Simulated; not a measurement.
Input and command of a calculation (plane waves; scalar-relativistic PAW potentials unless the input names others):

```yaml
crystal:
  lattice:
    - [0.0, 2.6208, 2.6208]
    - [2.6208, 0.0, 2.6208]
    - [2.6208, 2.6208, 0.0]
  atoms:
    - { symbol: "Y", position: [0.5, 0.5, 0.5] }
    - { symbol: "Y", position: [0.75, 0.75, 0.75] }
    - { symbol: Rh, position: [0.125, 0.125, 0.125] }
    - { symbol: Rh, position: [0.625, 0.125, 0.125] }
    - { symbol: Rh, position: [0.125, 0.125, 0.625] }
    - { symbol: Rh, position: [0.125, 0.625, 0.125] }
basis:
  ecutwfc: 500
kpoints:
  mp_grid: { grid: [8, 8, 8] }
hamiltonian:
  xc: r2scan
scf:
  occupations: { method: gaussian, width: 0.1 }
  max_iter: 80
output:
  forces: true
  eigenvalues: true
  stress: true
relax:
  adjacent_minimum: "off"
  f_tol: 0.005
  max_steps: 80
  cell: { stress_tol: 0.05 }
```

```bash
dft run input.yaml --threads 1 --pin off --max-ram 2560MiB --backend cpu --events-out ev --progress --plain --runs-dir out
```

Abridged log:
```
The last accepted step is kept in <dir> (removed where the run ends without a failure and the disk answers)
Pseudopotentials: kind: paw
Pseudopotential: Y, paw, valence charge 11, recommended cutoff 500 eV (meta_gga)
Pseudopotential: Rh, paw, valence charge 17, recommended cutoff 500 eV (meta_gga)
Functional definition: r2SCAN
Crystal: 6 atoms, lattice volume = 36.002 Å³
Basis set: ecut = 500 eV, 941 PW (Γ), exchange–correlation on 120×120×120 points (64 copies of the dense FFT grid, shifted against one another)
Bands: 54, of which v1, the nominal top of the filled ones, is band 45 counted from 1 (44 counted from 0)
Symmetry: 48 space group operations
Space group: Fd-3m (ITA 227), of the structure as read, at distance tolerance 3.3e-5 Å
k-points: 29 of 512
Initial density: superposition of atomic densities (neutral atoms: chi_scale 0, normalization atom), corrected by the library's trained network
Initial wavefunctions: pseudopotential atomic-orbital guess
Functional: x = r2scan, c = r2scan; τ floored in thin density (d = 2e-4 eV/Å³)
SCF iter   1: F=—  HF=-33262.842013 eV  |F-HF|=—  |Δ(HF+E_count)|=         —  Δρ=5.00e-1  dr2=8.80e1  dr2_τ=7.86e0  ethr=1.77e-3  ⟨swp⟩=8.6  Hψ=7569  notcnv=0  defer=19
SCF iter   2: F=—  HF=-33242.628575 eV  |F-HF|=—  |Δ(HF+E_count)|=    2.02e1  Δρ=2.84e-1  dr2=2.44e1  dr2_τ=1.33e0  ethr=1.77e-3  ⟨swp⟩=4.2  Hψ=3958  notcnv=0  defer=75
SCF iter   3: F=—  HF=-33234.630797 eV  |F-HF|=—  |Δ(HF+E_count)|=    8.00e0  Δρ=5.13e-2  dr2=5.72e-1  dr2_τ=2.36e-1  ethr=1.77e-3  ⟨swp⟩=4.8  Hψ=4299  notcnv=0  defer=70
SCF iter   4: F=—  HF=-33234.627734 eV  |F-HF|=—  |Δ(HF+E_count)|=   3.06e-3  Δρ=1.66e-2  dr2=3.58e-2  dr2_τ=3.26e-3  ethr=6.36e-4  ⟨swp⟩=3.2  Hψ=3207  notcnv=0  defer=74
SCF iter   5: F=—  HF=-33234.635618 eV  |F-HF|=—  |Δ(HF+E_count)|=   7.88e-3  Δρ=2.08e-3  dr2=5.35e-4  dr2_τ=9.25e-5  ethr=3.98e-5  ⟨swp⟩=2.7  Hψ=2987  notcnv=0  defer=74
SCF iter   6: F=—  HF=-33234.636167 eV  |F-HF|=—  |Δ(HF+E_count)|=   5.50e-4  Δρ=4.78e-4  dr2=2.99e-5  dr2_τ=4.96e-6  ethr=5.95e-7  ⟨swp⟩=2.1  Hψ=2812  notcnv=0  defer=74
SCF iter   7: F=—  HF=-33234.636191 eV  |F-HF|=—  |Δ(HF+E_count)|=   2.41e-5  Δρ=7.56e-5  dr2=9.67e-7  dr2_τ=1.11e-7  ethr=3.32e-8  ⟨swp⟩=2.1  Hψ=2402  notcnv=0  defer=74
SCF iter   8: F=-33234.636192 eV  HF=-33234.636192 eV  |F-HF|=6.05e-9  |Δ(HF+E_count)|=   4.91e-7  Δρ=1.22e-5  dr2=2.11e-8  dr2_τ=1.74e-9  ethr=1.11e-10  ⟨swp⟩=16.3  Hψ=9924  notcnv=0
SCF 1 converged in 8 iterations: F = -33234.636192 eV  dr2 = 2.11e-8
relax step   1: F+E_penalty+E_count = -33234.63619158 eV  Δ(F+E_penalty+E_count) = +0.000e0 eV  max|allowed force component| = 2.159e-17 eV/Å  Δτ_max = 0.0000 Å  P = +1766.571 GPa  Ω = 36.002 Å³  (8 SCF iters, dr2 threshold 1.00e-7 eV, accepted)
Crystal: 6 atoms, lattice volume = 41.529 Å³
Basis set: ecut = 500 eV, 1067 PW (Γ), exchange–correlation on 120×120×120 points (64 copies of the dense FFT grid, shifted against one another)
Initial density: handed on by an earlier stage of this run
Initial wavefunctions: those handed on with the density
   ...
SCF iter   1: F=—  HF=-33385.221912 eV  |F-HF|=—  |Δ(HF+E_count)|=         —  Δρ=1.57e-3  dr2=1.11e-4  dr2_τ=1.77e-4  ethr=4.39e-7  ⟨swp⟩=3.0  Hψ=8587  notcnv=0
SCF iter   2: F=—  HF=-33385.231682 eV  |F-HF|=—  |Δ(HF+E_count)|=   9.77e-3  Δρ=8.00e-4  dr2=2.35e-5  dr2_τ=4.43e-4  ethr=1.24e-7  ⟨swp⟩=2.0  Hψ=2350  notcnv=0
SCF iter   3: F=—  HF=-33385.235469 eV  |F-HF|=—  |Δ(HF+E_count)|=   3.79e-3  Δρ=3.03e-4  dr2=4.34e-6  dr2_τ=6.21e-5  ethr=2.61e-8  ⟨swp⟩=3.0  Hψ=2953  notcnv=0
SCF iter   4: F=—  HF=-33385.236098 eV  |F-HF|=—  |Δ(HF+E_count)|=   6.29e-4  Δρ=2.95e-5  dr2=6.83e-7  dr2_τ=2.61e-7  ethr=4.82e-9  ⟨swp⟩=2.0  Hψ=2763  notcnv=0
SCF iter   5: F=—  HF=-33385.236101 eV  |F-HF|=—  |Δ(HF+E_count)|=   2.98e-6  Δρ=7.69e-6  dr2=1.35e-7  dr2_τ=4.90e-9  ethr=7.59e-10  ⟨swp⟩=2.0  Hψ=2176  notcnv=0
SCF iter   6: F=—  HF=-33385.236101 eV  |F-HF|=—  |Δ(HF+E_count)|=   2.76e-9  Δρ=1.60e-6  dr2=2.13e-9  dr2_τ=8.82e-11  ethr=1.50e-10  ⟨swp⟩=2.2  Hψ=2023  notcnv=0
SCF iter   7: F=—  HF=-33385.236101 eV  |F-HF|=—  |Δ(HF+E_count)|=   2.11e-9  Δρ=3.73e-7  dr2=1.54e-10  dr2_τ=1.59e-11  ethr=2.36e-12  ⟨swp⟩=2.0  Hψ=2352  notcnv=0
SCF iter   8: F=-33385.236101 eV  HF=-33385.236101 eV  |F-HF|=2.18e-11  |Δ(HF+E_count)|=  1.31e-10  Δρ=1.64e-7  dr2=3.86e-11  dr2_τ=2.29e-12  ethr=1.00e-12  ⟨swp⟩=4.0  Hψ=4902  notcnv=0
SCF 16 converged in 8 iterations: F = -33385.236101 eV  dr2 = 3.86e-11
SCF converged after 8 iterations
Free energy (F): -33385.236101 eV
Harris-Foulkes:  -33385.236101 eV  (|F-HF|=2.18e-11)
Internal energy: -33385.226173 eV  (E = F + TS)
E sigma→0 (E₀):  -33385.231137 eV
Entropy (-TS):   -0.009927 eV (-1.655 meV/atom)
Fermi energy:    17.547581 eV
--- Forces (eV/Å), atoms counted from 1 ---
  atom   1  Y      0.00000000     0.00000000     0.00000000
  atom   2  Y      0.00000000     0.00000000     0.00000000
  atom   3  Rh     0.00000000     0.00000000     0.00000000
  atom   4  Rh     0.00000000     0.00000000     0.00000000
  atom   5  Rh     0.00000000     0.00000000     0.00000000
  atom   6  Rh     0.00000000     0.00000000     0.00000000
--- Stress (GPa, compression-positive) ---
       -0.010919       0.000000       0.000000
        0.000000      -0.010919       0.000000
        0.000000       0.000000      -0.010919
  P = ⅓ Tr σ = -0.0109 GPa (-0.109 kbar)
--- Relaxed structure (14 steps of the walk, 14 accepted, 2 SCFs on fresh bases) ---
  F+E_penalty+E_count = -33385.23610055 eV   max|allowed force component| = 2.621e-17 eV/Å   (the final SCF, on the basis selected at the relaxed cell)
  cell:  # Å, volume = 105.3984 Å³
    - [0.0, 3.74916605, 3.74916605]
    - [3.74916605, 0.0, 3.74916605]
    - [3.74916605, 3.74916605, 0.0]
  atoms:
    - { symbol: Y, position: [0.50000000, 0.50000000, 0.50000000] }
    - { symbol: Y, position: [0.75000000, 0.75000000, 0.75000000] }
    - { symbol: Rh, position: [0.12500000, 0.12500000, 0.12500000] }
    - { symbol: Rh, position: [0.625, 0.12500000, 0.125] }
    - { symbol: Rh, position: [0.12500000, 0.12500000, 0.625] }
    - { symbol: Rh, position: [0.12500000, 0.625, 0.125] }
```

One setting here is unusual or wrong in general: a lattice far too small (lattice vectors times 0.700). For this cell it did little harm to the result, because the relaxation undid it: the run converged in 116 SCF iterations over all its steps (reference: 29) with an energy at zero smearing within 0.01 meV/atom of the reference's, a relaxed volume of 17.57 Å³/atom, pressure -0.01 GPa, largest force 0.000 eV/Å, no gap on the mesh. A reference run of the cell with lattice vectors 0.0000 3.7440 3.7440; 3.7440 0.0000 3.7440; 3.7440 3.7440 0.0000 Å and the atoms in their places converged, and the end of its own relaxation has a relaxed volume of 17.57 Å³/atom, pressure -0.01 GPa, largest force 0.000 eV/Å, no gap on the mesh.

Time: 3.5 min on 1 thread of Arm Neoverse V1, with other jobs on the host, peak memory 0.73 GiB.